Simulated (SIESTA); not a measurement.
SiO2:

```
CELL_PARAMETERS angstrom
4.23317 0.00000 0.00000
0.00000 4.23317 0.00000
0.00000 0.00000 2.69349
ATOMIC_POSITIONS crystal
Si 0.00000 0.00000 0.00000
Si 0.50000 0.50000 0.50000
O 0.80684 0.19316 0.50000
O 0.30684 0.30684 0.00000
O 0.19316 0.80684 0.50000
O 0.69316 0.69316 0.00000
```

The cell comes from a database or a generator and needn't be the stable form of this composition.

Base run:

```yaml
Program: SIESTA 5.4.2
Functional: PBE
Potentials_or_basis: PseudoDojo 0.4 standard (PBE files)
Basis: DZP (energy shift 0.003 Ry)
Grid_cutoff: 800 Ry
Energy_shift: 0.003 Ry
k_mesh: 6 × 6 × 10
Occupations: fermi-dirac, width 0.05 eV
Spin: no spin polarisation
```

Its results: band gap on the k mesh 4.94 eV, direct; pressure 2.4 GPa; largest force 0.043 eV/Å.

**Question.** After a change of settings the same cell gave: band gap on the k mesh 4.91 eV, direct; pressure 4.0 GPa; largest force 0.093 eV/Å. Which change was it?
A. potentials or basis from PseudoDojo 0.4 standard (PBE files) to PseudoDojo 0.5 standard (PBE files)
B. functional from PBE to vdW-DF
C. potentials or basis from PseudoDojo 0.4 standard (PBE files) to unnamed-code NC with PseudoDojo 0.4 standard (PBE files)
D. functional from PBE to vdW-DF-cx

**Answer.** C.

Caveats: the basis of atomic orbitals isn't converged, which shifts pressures, moduli and gaps.

Cost: 12 timed runs behind this (inputs of 6 atoms) took 2 to 5.1 min of wall time each (median 3.6 min), on one thread of Arm Neoverse N1 or Intel Xeon 6975P-C (Granite Rapids). Of these: vdW-DF-cx single point, 2.1 min; vdW-DF single point, 2.2 min; PBE single point (6 runs), 4.9 to 5.1 min each. Each time covers all that its run computed. The hosts were shared, so the times are rough.
